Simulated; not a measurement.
## What a change of settings does to a run on NbInS₂

The cell is the one relaxed in the Materials Project (mp-20621), not relaxed further here; entries there can be hypothetical.

First run: DFT, r2SCAN, all-electron LAPW, scalar-relativistic.

Command: `dft run input.yaml --threads 1 --pin off --max-ram 4096MiB --backend cpu --events-out ev --progress --plain --runs-dir out` The run took about 150 s on 1 thread of a shared machine.

```yaml
crystal:
  lattice:
    - [3.3770564929, 0.0, 0.0]
    - [-1.6885282465, 2.9246167129, 0.0]
    - [0.0, 0.0, 8.20074895]
  atoms:
    - { symbol: Nb, position: [0.0, 0.0, 0.5] }
    - { symbol: In, position: [0.0, 0.0, 0.0] }
    - { symbol: S, position: [0.3333333333, 0.6666666667, 0.69112034] }
    - { symbol: S, position: [0.3333333333, 0.6666666667, 0.30887966] }
kpoints:
  mp_grid: { grid: [14, 14, 5] }
  band_path:
    path:
      - [0.0, 0.0, 0.0]
      - [0.5, 0.0, 0.0]
      - [0.3333333333, 0.3333333333, 0.0]
      - [0.0, 0.0, 0.0]
      - [0.0, 0.0, 0.5]
      - [0.5, 0.0, 0.5]
      - [0.3333333333, 0.3333333333, 0.5]
      - [0.0, 0.0, 0.5]
      - [0.5, 0.0, 0.5]
    npoints: 8
scf:
  occupations: { method: fermi_dirac, width: 0.05 }
hamiltonian:
  xc: r2scan
  pseudopotentials: { kind: all_electron, lapw: { basis_error: 0.001 } }
output:
  forces: true
  stress: true
  eigenvalues: true
  fatbands: true
  populations: true
  dos: { projected: true, de: 0.2, e_range: [-14, 8] }
```

Result: converged; pressure -0.96 GPa; largest force 0.163 eV/Å; no gap on the k mesh; 13 SCF iterations.

No spin–orbit coupling, which matters for the heavy atoms here.

The input is then changed:

```diff
@@ -10,5 +10,5 @@
     - { symbol: S, position: [0.3333333333, 0.6666666667, 0.30887966] }
 kpoints:
-  mp_grid: { grid: [14, 14, 5] }
+  mp_grid: { grid: [21, 21, 8] }
   band_path:
     path:
@@ -24,5 +24,5 @@
     npoints: 8
 scf:
-  occupations: { method: fermi_dirac, width: 0.05 }
+  occupations: { method: cold, width: 0.1 }
 hamiltonian:
   xc: r2scan
@@ -32,6 +32,4 @@
   stress: true
   eigenvalues: true
-  fatbands: true
   populations: true
-  dos: { projected: true, de: 0.2, e_range: [-14, 8] }
```

Question: What does the second run give?

Answer: It converged; energy at zero smearing -0.1 meV/atom from the first run; pressure -0.99 GPa; largest force 0.146 eV/Å; no gap on the k mesh; 11 SCF iterations.
